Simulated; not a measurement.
Below is a relaxed structure of Ti3In. It was relaxed at this level from a Materials Project cell.

Theory: DFT PBE, scalar-relativistic, plane waves, PAW. Cutoff 420 eV, Γ-centred mesh, Gaussian smearing, no spin polarisation.

```xyz
8
Lattice="5.9216 0.0000 0.0000 -2.9608 5.1282 0.0000 0.0000 0.0000 4.7923" Properties=species:S:1:pos:R:3 pbc="T T T"
Ti    0.0000    1.6870    1.1981
Ti    1.4998    4.2847    1.1981
Ti   -1.4998    4.2847    1.1981
Ti    2.9608    3.4412    3.5942
Ti    1.4610    0.8435    3.5942
Ti    4.4606    0.8435    3.5942
In    0.0000    3.4188    3.5942
In    2.9608    1.7094    1.1981
```

The zero of energy is the elements' standard structures at the same level; no fitted shifts are applied.

(1) What space group does it have?

(2) How far does it lie from the elements in energy?

(3) Is it a metal?

## Answers

(1) P6_3/mmc (No. 194), the Ni3Sn (D0_19) type. Conventional cell: a = 5.922 Å, c = 4.792 Å. Ti is surrounded by 8 Ti at 2.92–3.00 Å and 4 In at 2.96 Å; In has 12 Ti at 2.96 Å.

(2) −0.14 eV/atom. Whether it is stable depends on the other phases of the system, which aren't compared here.

(3) Yes, bands cross the Fermi level on the 6×6×8 mesh.

The last run used a 6×6×8 mesh (in the run's order of axes) for its 8-atom cell and Gaussian smearing of 0.10 eV. A structure relaxed within its symmetry needn't be a true minimum.

Wall time of the runs with 8 atoms in the input, where recorded: PBE single point (2 runs), 11 to 43 s each; PBE cell relaxation, 3.4 min. They ran on one thread of Intel Xeon at 2.5 GHz (Skylake/Cascade Lake). Launch command: `dft run input.yaml --threads 1 --pin off --max-ram 2560MiB --backend cpu --events-out ev --progress --plain --runs-dir out`. This isn't a like-for-like benchmark. The hosts were shared, and the program was a development build.
